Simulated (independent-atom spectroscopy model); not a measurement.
**Photoelectron survey of CaCo₂P₂**

Material: CaCo₂P₂, density 5.188 g/cm³ (from a DFT-relaxed cell). Simulated survey. Each area is atoms × Dirac-Hartree-Slater cross section × dipole angular factor (unpolarised light) × TPP-2M mean free path, with flat transmission and tabulated elemental binding energies, so there are no chemical shifts. The TPP-2M gap parameter is set to 0, which shortens the paths if the solid is an insulator. The tabulated P 2p energy lies about 5 eV above that of elemental phosphorus, near the values of phosphates. Listed are full shells bound by more than 14 eV, with kinetic energy above 150 eV and area above 1 % of the strongest (a doublet is listed only if both partners pass the cuts on binding and kinetic energy, and then whole if its stronger partner passes 1 %); Auger lines and the 2s levels of N, O and F are left out, and shallow levels are bands in real solids.

Conditions: photon energy 1486.7 eV, 60° between source and analyser.

```csv
binding energy (eV),assignment,relative intensity
16.2,P 3s,1.6
25.4,Ca 3p,3.5
44.3,Ca 3s,2.5
58.9,Co 3p3/2,17.5
59.9,Co 3p1/2,9.1
101.0,Co 3s,11.4
135.3,P 2p3/2,10.3
136.2,P 2p1/2,5.2
189.3,P 2s,15.8
346.2,Ca 2p3/2,19.1
349.7,Ca 2p1/2,9.8
438.4,Ca 2s,14.8
778.1,Co 2p3/2,100.0
793.2,Co 2p1/2,50.9
925.1,Co 2s,35.0
```
